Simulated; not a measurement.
**ScAlCO: relaxation**

input.yaml:

```yaml
crystal:
  lattice:
    - [1.619383, 2.804847, 0.0]
    - [-1.619383, 2.804847, 0.0]
    - [0.0, -1.869898, 9.973588]
  atoms:
    - { symbol: Sc, position: [0.0, 0.0, 0.0] }
    - { symbol: Sc, position: [0.5, 0.5, 0.5] }
    - { symbol: Al, position: [0.73919, 0.73919, 0.21757] }
    - { symbol: Al, position: [0.26081, 0.26081, 0.78243] }
    - { symbol: O, position: [0.19972, 0.19972, 0.59916] }
    - { symbol: O, position: [0.80028, 0.80028, 0.40084] }
    - { symbol: C, position: [0.61816, 0.61816, 0.85448] }
    - { symbol: C, position: [0.38184, 0.38184, 0.14552] }
  symmetry: { tolerance: 0.0003 }
kpoints:
  mp_grid: { grid: [3, 3, 3], shift: [0, 0, 0] }
magnetization:
  spin_polarized: false
scf:
  occupations: { method: fermi_dirac }
hamiltonian:
  pseudopotentials: { kind: paw }
  xc: pbe
basis:
  ecutwfc: 420
output:
  forces: true
  stress: true
  eigenvalues: true
relax:
  max_steps: 40
  cell: {}
```

Launch command:

```bash
dft run input.yaml --threads 1 --pin off --max-ram 2560MiB --backend cpu --events-out ev --progress --plain --runs-dir out
```

Origin of the cell: a database entry, scaled a little.

The smearing width isn't typed, so it takes its default of 0.1 eV.

Output (shortened):

```
SCF iter   1: F=—  HF=-6991.471827 eV  Δρ=6.63e-3  dr2=4.85e-2
SCF iter   2: F=—  HF=-6991.462339 eV  Δρ=2.56e-3  dr2=3.08e-3
SCF iter   3: F=—  HF=-6991.462299 eV  Δρ=1.34e-3  dr2=9.58e-4
SCF iter   4: F=—  HF=-6991.462369 eV  Δρ=1.44e-4  dr2=2.05e-5
SCF iter   5: F=—  HF=-6991.462268 eV  Δρ=4.35e-5  dr2=1.44e-6
SCF iter   6: F=—  HF=-6991.462268 eV  Δρ=1.65e-5  dr2=2.08e-7
SCF iter   7: F=-6991.462268 eV  HF=-6991.462268 eV  Δρ=3.11e-6  dr2=9.93e-9
relax step   1: F+E_penalty+E_count = -6991.462268 eV  Δ(F+E_penalty+E_count) = +0.000e0 eV  max|allowed force component| = 1.860e-1 eV/Å  Δτ_max = 0.0000 Å  P = +7.936 GPa  Ω = 90.602 Å³  (7 […]
relax step   2: F+E_penalty+E_count = -6991.544214 eV  Δ(F+E_penalty+E_count) = -8.195e-2 eV  max|allowed force component| = 1.937e-1 eV/Å  Δτ_max = 0.0210 Å  P = +1.822 GPa  Ω = 93.407 Å³  e […]
relax step   3: F+E_penalty+E_count = -6991.550620 eV  Δ(F+E_penalty+E_count) = -6.406e-3 eV  max|allowed force component| = 1.128e-1 eV/Å  Δτ_max = 0.0110 Å  P = -0.082 GPa  Ω = 94.423 Å³  e […]
[… 3 lines left out …]
relax step   7: F+E_penalty+E_count = -6991.565159 eV  Δ(F+E_penalty+E_count) = -1.235e-2 eV  max|allowed force component| = 3.343e-3 eV/Å  Δτ_max = 0.0000 Å  P = +0.198 GPa  Ω = 94.371 Å³  stress off target by 2.18e-1 GPa […]
relax step   8: F+E_penalty+E_count = -6991.564993 eV  Δ(F+E_penalty+E_count) = +1.655e-4 eV  max|allowed force component| = 6.591e-4 eV/Å  Δτ_max = 0.0000 Å  P = +0.010 GPa  Ω = 94.472 Å³  e […]
relax step   9: F+E_penalty+E_count = -6991.565042 eV  Δ(F+E_penalty+E_count) = -4.904e-5 eV  max|allowed force component| = 6.338e-4 eV/Å  Δτ_max = 0.0000 Å  P = +0.012 GPa  Ω = 94.472 Å³  stress off target by 1.38e-2 GPa […]
SCF 9 converged in 6 iterations: F = -6991.565042 eV  dr2 = 9.53e-12
basis re-selected at this cell: Δ(F+E_penalty+E_count) = -4.904e-5 eV, ΔP = +0.001 GPa vs the last step (what re-selecting the basis moved, of the pressure what is left beyond the Pulay corre […]
SCF converged after 6 iterations
Free energy (F): -6991.565042 eV
Harris-Foulkes:  -6991.565042 eV  (|F-HF|=9.09e-13)
Internal energy: -6991.548382 eV  (E = F + TS)
E sigma→0 (E₀):  -6991.556712 eV
Entropy (-TS):   -0.016660 eV (-2.083 meV/atom)
[… 22 lines left out …]
  atom   6  O      0.000000    -0.000000    -0.000634
  atom   7  C     -0.000000    -0.000000    -0.000562
  atom   8  C      0.000000     0.000000     0.000562
  max |Σ_I F_I| component: 6.48e-17 eV/Å
--- Stress (GPa, compression-positive) ---
        0.013841      -0.000000       0.000000
       -0.000000       0.013841       0.000000
        0.000000       0.000000       0.007714
  P = ⅓ Tr σ = 0.0118 GPa (0.118 kbar)
--- Relaxed structure (7 steps of the walk, 7 accepted, 2 SCFs on fresh bases) ---
  F+E_penalty+E_count = -6991.565042 eV   max|allowed force component| = 6.338e-4 eV/Å   (the final SCF, on the basis selected at the relaxed cell)
```

Caveats: settings drawn outside the advised range, so the result may not be the system's; the k mesh is coarse if the cell is a metal; the relaxation held the start's symmetry, so the end may be a saddle point.

It ran for 13 s on 1 thread of Arm Neoverse V2, on a shared host, peak memory 0.34 GiB, from the program's own first density.
